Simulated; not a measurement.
Rough cost of magnetic runs on LuNiC₂ (Amm2), 2 threads of Arm Neoverse V2, on a shared host.

```yaml
crystal:
  lattice:
    - [3.44770, 0.00000, 0.00000]
    - [0.00000, 2.22836, 2.95700]
    - [0.00000, -2.22836, 2.95700]
  atoms:
    - { symbol: Lu, position: [0.00000, 0.99823, 0.99823] }
    - { symbol: Ni, position: [0.50000, 0.38891, 0.38891] }
    - { symbol: C, position: [0.50000, 0.85307, 0.54479] }
    - { symbol: C, position: [0.50000, 0.54479, 0.85307] }
```

```json
{"run": "PAW: volume scaled by 1.04, no spin polarisation", "functional, mesh": "r²SCAN, 8×8×8", "k points solved": "105", "bands": "31", "iterations": "11", "wall time (s)": "24", "peak memory (GiB)": "0.58"}
{"run": "PAW: volume scaled by 0.74", "functional, mesh": "r²SCAN, 8×8×8", "k points solved": "105", "bands": "32", "iterations": "24", "wall time (s)": "74", "peak memory (GiB)": "0.61"}
{"run": "PAW: volume scaled by 1.1", "functional, mesh": "r²SCAN, 8×8×8", "k points solved": "105", "bands": "32", "iterations": "23", "wall time (s)": "120", "peak memory (GiB)": "0.73"}
{"run": "PAW: volume scaled by 1.1, no spin polarisation", "functional, mesh": "r²SCAN, 8×8×8", "k points solved": "105", "bands": "31", "iterations": "11", "wall time (s)": "23", "peak memory (GiB)": "0.58"}
{"run": "PAW: volume scaled by 0.86, no spin polarisation", "functional, mesh": "r²SCAN, 8×8×8", "k points solved": "105", "bands": "31", "iterations": "10", "wall time (s)": "22", "peak memory (GiB)": "0.54"}
{"run": "PAW: volume scaled by 0.66, no spin polarisation", "functional, mesh": "r²SCAN, 8×8×8", "k points solved": "105", "bands": "31", "iterations": "10", "wall time (s)": "19", "peak memory (GiB)": "0.5"}
{"run": "LAPW: volume scaled by 0.8", "functional, mesh": "r²SCAN, 8×8×8", "k points solved": "105", "bands": "45", "iterations": "21", "wall time (s)": "520", "peak memory (GiB)": "1.7"}
{"run": "PAW: no spin polarisation", "functional, mesh": "r²SCAN, 8×8×8", "k points solved": "105", "bands": "31", "iterations": "11", "wall time (s)": "30", "peak memory (GiB)": "0.58"}
{"run": "PAW: volume scaled by 1.04, start moments a quarter as large", "functional, mesh": "r²SCAN, 8×8×8", "k points solved": "105", "bands": "31", "iterations": "24", "wall time (s)": "130", "peak memory (GiB)": "0.73"}
```
